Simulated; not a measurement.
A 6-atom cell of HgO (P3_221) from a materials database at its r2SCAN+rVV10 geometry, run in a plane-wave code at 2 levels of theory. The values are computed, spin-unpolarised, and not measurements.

The DDH-PBE0 input:
```yaml
crystal:
  lattice:
    - [3.5669566609, 0.0, 0.0]
    - [-1.7834783305, 3.0890750825, 0.0]
    - [0.0, 0.0, 8.7430102683]
  atoms:
    - { symbol: Hg, position: [0.7584097879, 0.7584097879, 0.0] }
    - { symbol: Hg, position: [0.2415902121, 0.0, 0.6666666667] }
    - { symbol: Hg, position: [0.0, 0.2415902121, 0.3333333333] }
    - { symbol: O, position: [0.4620880827, 0.4620880827, 0.5] }
    - { symbol: O, position: [0.5379119173, 0.0, 0.1666666667] }
    - { symbol: O, position: [0.0, 0.5379119173, 0.8333333333] }
  host: atoms
kpoints:
  mp_grid: { grid: [6, 6, 2] }
  band_path:
    path:
      - [0.0, 0.0, 0.0]
      - [0.5, 0.0, 0.0]
      - [0.3333333333, 0.3333333333, 0.0]
      - [0.0, 0.0, 0.5]
      - [0.5, 0.0, 0.5]
      - [0.3333333333, 0.3333333333, 0.5]
      - [0.0, 0.203125, -0.395833]
      - [-0.072917, 0.026042, 0.0]
      - [0.0, 0.0, 0.1]
    npoints: 1
hamiltonian:
  xc:
    exchange: pbe
    correlation: pbe
    exx: { coeff: inverse_dielectric }
scf:
  occupations: { method: fixed }
  n_extra_bands: 5
output:
  forces: true
  stress: true
  eigenvalues: true
  write_density: true
  write_potential: true
  elf: true
  volumetric_format: npy
```

Main results, then, where recorded, the levels near the gap in eV from the Fermi energy (columns number the bands from 0), one row a point of the path (Γ, M, K, A, L, H, (0, 0.203, -0.396), (-0.073, 0.026, 0), Γ–A (0.20)):
```
Crystal: 6 atoms, lattice volume = 96.336 Å³
Symmetry: 6 space group operations
Space group: P3221 (ITA 154)
```
```
ε∞ on k-mesh 6×6×4 of a primitive cell: xx 5.7618, yy 5.7618, zz 7.1038; 3/Tr ε∞, of that cell with its empty space = 0.16105272625511186
Basis set: ecut = 420 eV, 1835 PW (Γ)
Bands: 44, of which v1, the nominal top of the filled ones, is band 39 counted from 1 (38 counted from 0)
k-points: 14 of 72 (time reversal used)
hybrid outer 1: dexx = +1.765e-2 eV, tail = 2.86e-5 eV
hybrid outer 2: dexx = +3.963e-7 eV, tail = 8.51e-9 eV, Δε = 1.22e-3 eV, ΔF = 4.44e-3 eV/Å
Free energy (F): -43137.006708 eV
Fermi energy:    9.962475 eV
--- Forces (eV/Å), atoms counted from 1 ---
  atom   1  Hg    -0.00863    -0.01495      0.00000
  atom   2  Hg      0.01726      0.00000      0.00000
  atom   3  Hg    -0.00863      0.01495      0.00000
  atom   4  O     -0.06913    -0.11973      0.00000
  atom   5  O       0.13825      0.00000      0.00000
  atom   6  O     -0.06913      0.11973      0.00000
--- Stress (GPa, compression-positive) ---
        3.275114       0.000000       0.000000
        0.000000       3.275114       0.000000
        0.000000       0.000000       2.479721
  P = ⅓ Tr σ = 3.0100 GPa (30.100 kbar)
```
```tsv
band_35	band_36	band_37	band_38	band_39	band_40	band_41
-1.724	-0.594	-0.189	-0.189	2.496	4.898	4.898
-1.140	-0.860	-0.466	-0.453	4.743	5.524	5.733
-2.130	-1.143	-0.557	-0.557	6.077	6.299	6.299
-1.414	-0.606	-0.180	-0.180	3.304	3.304	5.466
-1.539	-1.209	-0.505	-0.260	4.693	5.307	5.830
-1.928	-1.512	-1.512	-0.086	6.208	6.208	6.360
-1.337	-0.897	-0.812	0.024	3.591	4.218	6.721
-1.313	-0.622	-0.250	-0.221	2.504	5.001	5.013
-1.634	-0.586	-0.286	-0.114	2.529	4.617	5.128
```

With DDH-PBE0 the valence top lies at k = (0, 0.203, -0.396) and the conduction bottom at Γ, 2.47 eV higher; the smallest vertical gap, at Γ–A (0.20 of the way from Γ), is 2.64 eV.

Problem. Another run on the same cell gave
```
Basis set: ecut = 420 eV, 1835 PW (Γ)
Bands: 44, of which v1, the nominal top of the filled ones, is band 39 counted from 1 (38 counted from 0)
k-points: 14 of 72 (time reversal used)
hybrid outer 1: dexx = +6.301e-2 eV, tail = 1.77e-4 eV
hybrid outer 2: dexx = +6.586e-6 eV, tail = 1.00e-7 eV, Δε = 2.40e-3 eV, ΔF = 1.16e-2 eV/Å
hybrid outer 3: dexx = +3.520e-9 eV, tail = 3.57e-9 eV, Δε = 2.58e-4 eV, ΔF = 1.05e-4 eV/Å
Free energy (F): -43137.173428 eV
Fermi energy:    9.458141 eV
--- Forces (eV/Å), atoms counted from 1 ---
  atom   1  Hg    -0.00905    -0.01568      0.00000
  atom   2  Hg      0.01810      0.00000      0.00000
  atom   3  Hg    -0.00905      0.01568      0.00000
  atom   4  O     -0.13662    -0.23663      0.00000
  atom   5  O       0.27323      0.00000      0.00000
  atom   6  O     -0.13662      0.23663      0.00000
--- Stress (GPa, compression-positive) ---
        1.977874       0.000000       0.000000
        0.000000       1.977874       0.000000
        0.000000       0.000000       0.521829
  P = ⅓ Tr σ = 1.4925 GPa (14.925 kbar)
```
```tsv
band_35	band_36	band_37	band_38	band_39	band_40	band_41
-1.690	-0.661	-0.206	-0.206	3.160	5.692	5.692
-1.083	-0.894	-0.481	-0.473	5.532	6.325	6.619
-2.158	-1.215	-0.553	-0.553	6.998	7.188	7.188
-1.419	-0.654	-0.182	-0.182	4.044	4.044	6.212
-1.557	-1.253	-0.489	-0.256	5.535	6.043	6.685
-1.953	-1.588	-1.588	-0.064	7.129	7.129	7.224
-1.338	-0.962	-0.859	0.026	4.354	5.003	7.559
-1.253	-0.689	-0.269	-0.239	3.177	5.800	5.812
-1.530	-0.649	-0.308	-0.126	3.197	5.411	5.916
```
Which level of theory gave it?

Solution. It is PBE0, judged by the exchange loop and the size of the gap (a near hybrid could fit too), on 6×6×2; the blocks that differ from the first input, but for the band path:
```yaml
hamiltonian:
  xc: pbe0
```
(crystal.host left out)
With PBE0 the valence top lies at k = (0, 0.203, -0.396) and the conduction bottom at Γ, 3.13 eV higher; the smallest vertical gap, at Γ–A (0.20 of the way from Γ), is 3.32 eV. With the atoms held, the mean pressure is +1.5 GPa (compression positive). (The program warns that its thresholds are loose for a hybrid's stress.)

Totals of different functionals can't be compared.

Spin-orbit coupling is left out; in compounds of Pb, Bi, Tl or Hg it can lower a gap by up to about 1 eV, split its edges or invert the bands.

The meshes of the hybrids are coarse, so their gaps aren't converged to the digits shown.

Time and hardware: 6 timed runs behind this (inputs of 6 atoms) took 9.1 s to 2 min of wall time each (median 75 s), on 4 threads of Arm Neoverse V2. Of these: PBE band structure, 9.1 s; PBE0 single point, 67 s; r2SCAN+rVV10 relaxation, 82 s. Launch command: `dft run input.yaml --threads 4 --pin off --max-ram 5529MiB --backend cpu --events-out ev --progress --plain --runs-dir out`. The times give a sense of scale, and aren't a controlled comparison. The machines were shared, so the times are rough. The program was a development build.
